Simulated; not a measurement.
## What U does to GdPd (Cmcm)

```
Gd Pd
1.0
     1.86800   -5.27500    0.00000
     1.86800    5.27500    0.00000
     0.00000    0.00000    4.54800
Gd Pd
2 2
Direct
  0.86000 0.14000 0.25000
  0.14000 0.86000 0.75000
  0.58500 0.41500 0.25000
  0.41500 0.58500 0.75000
```

Geometry: a structure as deposited in COD; nothing is relaxed.

The runs share PBE, 8×8×7 k mesh, Fermi–Dirac smearing of 0.05 eV. PAW means the program on its default frozen-core files; LAPW is all-electron LAPW. Site moments are integrated in spheres about the atoms, whose radii differ between the methods. Start moments of the first PAW run (μB): Gd1 7, Gd2 7.

U is Dudarev's effective value on Löwdin-orthogonalised free-atom orbitals with fully localised double counting, unless a row says otherwise (a row with U and J takes Liechtenstein's form); the search for lower states is left at its default. Gaps are Kohn–Sham gaps on the k mesh over both spins.

| run | largest site moment PAW (μB) | largest site moment LAPW (μB) | gap PAW (eV) | gap LAPW (eV) | Gd f electrons PAW | electrons LAPW | P PAW (GPa) | P LAPW (GPa) |
| --- | --- | --- | --- | --- | --- | --- | --- | --- |
| no U | 6.98 | 7.04 | metal | metal | 7.12 | 7.11 | 3.1 | 3.1 |
| U = 1.5 eV on Gd f | 7.05 | 7.11 | metal | metal | 7.06 | 7.06 | 3.2 | 3.2 |
| U = 3 eV on Gd f | 7.08 | 7.14 | metal | metal | 7.04 | 7.04 | 3.3 | 3.3 |
| U = 4.5 eV on Gd f | 7.09 | – | metal | – | 7.03 | – | ? | – |
| U = 7 eV on Gd f | 7.11 | 7.18 | metal | metal | 7.02 | 7.02 | 3.7 | 3.7 |
| second moment reversed; no U | 6.96 | 7.02 | metal | metal | 7.12 | 7.11 | 3.0 | 3.0 |
| second moment reversed; U = 1.5 eV on Gd f | 7.02 | 7.08 | metal | metal | 7.06 | 7.06 | 3.1 | 3.1 |
| second moment reversed; U = 3 eV on Gd f | – | 7.11 | – | metal | – | 7.04 | – | 3.2 |
| second moment reversed; U = 4.5 eV on Gd f | – | 7.12 | – | metal | – | 7.03 | – | 3.4 |
| second moment reversed; U = 3 eV on Gd f, orbitals not orthogonalised | – | 7.11 | – | metal | – | 7.05 | – | 3.3 |

Task: What belongs in the row "U = 4.5 eV on Gd f", column "P PAW (GPa)"?

Result: 3.5.

Task: How does the energy of the reversed start compare with that of the first, by LAPW?

Result: no U: +0.4 meV/atom; U = 1.5 eV: +1.9 meV/atom; U = 3.0 eV: +3.2 meV/atom.

Spin–orbit coupling is left out although heavy atoms are present. With open f shells a run can end in a state that isn't the lowest. These are results for the start and cell typed. The real compound can order otherwise, in a larger cell, or not at all, since semilocal functionals without spin fluctuations often overstate magnetism; near a collapse of the moment, mesh and smearing move it by tens of per cent. Left out because they may lie on a higher state: PAW, second moment reversed; U = 3 eV on Gd f; PAW, second moment reversed; U = 4.5 eV on Gd f; PAW, second moment reversed; U = 7 eV on Gd f; PAW, second moment reversed; U = 3 eV on Gd f, orbitals not orthogonalised.

Cost: 16 timed runs behind this (inputs of 4 atoms) needed 42 s to 8.2 min of wall time each (median 3.9 min), on 2 threads of Arm Neoverse V1. Launch command: `dft run input.yaml --threads 2 --pin off --max-ram 6144MiB --backend cpu --events-out ev --progress --plain --runs-dir out`. The hosts were shared, and the program was a development build.
